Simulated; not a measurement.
The calculation used an electronic-structure code, DFT PBE, scalar-relativistic, plane waves, PAW. All cells share a 420 eV cutoff and Γ-centred k meshes spaced at most about 0.3 Å⁻¹ (about 0.25 or finer for metals, 2π included). No spin polarisation in the final relaxations.

These are static total energies at zero pressure.

Two relaxed structures of Hf₃Ge:

A.

```xyz
4
Lattice="5.8282 0.0000 0.0000 -2.9141 5.0473 0.0000 0.0000 0.0000 2.9736" Properties=species:S:1:pos:R:3 pbc="T T T"
Hf    2.9141    0.0000    0.0000
Hf   -1.4570    2.5237    0.0000
Hf    1.4570    2.5237    0.0000
Ge    0.0000    0.0000    0.0000
```

B.

```xyz
4
Lattice="-2.0937 2.0937 4.6438 2.0937 -2.0937 4.6438 2.0937 2.0937 -4.6438" Properties=species:S:1:pos:R:3 pbc="T T T"
Hf    0.0000    2.0937    2.3219
Hf    2.0937    0.0000    2.3219
Hf    0.0000    0.0000    4.6438
Ge    0.0000    0.0000    0.0000
```

Question: Which form is favoured at zero pressure, and by what margin per atom?

Answer: B is lower, by 0.52 eV/atom. A has space group P6/mmm (No. 191), 21.9 Å³/atom and no gap on its mesh; B has the TiAl3 (D0_22) type, space group I4/mmm (No. 139), 20.4 Å³/atom and no gap. Counting Hf atoms around Ge (those within 1.25 times the shortest such distance or 1.15 times the sum of covalent radii), A has Ge 6 and B has Ge 12. The denser one is the lower, and pressure would at first widen the difference. In A, around Hf lie 2 Ge at 2.91 Å and 6 Hf at 2.91–2.97 Å; Ge is surrounded by 6 Hf at 2.91 Å and 2 Ge at 2.97 Å. In B, Hf on a site of symmetry -4m2 is surrounded by 8 Hf at 2.96–3.13 Å and 4 Ge at 3.13 Å; around Hf on a site of symmetry 4/mmm lie 4 Ge at 2.96 Å and 8 Hf at 3.13 Å; around Ge lie 12 Hf at 2.96–3.13 Å. Origin: A was invented; B is a Materials Project cell, relaxed.

These runs have no spin–orbit coupling, which can matter for Hf. Cells relaxed within their symmetry can be saddle points.

Run times: of two of the runs behind this (PBE cell relaxation; inputs of 4 atoms), the shorter took 4.7 min of wall time and the longer 7.6 min, on one thread of Intel Xeon at 2.7 GHz. Launch command: `dft run input.yaml --threads 1 --pin off --max-ram 2560MiB --backend cpu --events-out ev --progress --plain --runs-dir out`. The hosts were shared with other jobs. The program was a development build.
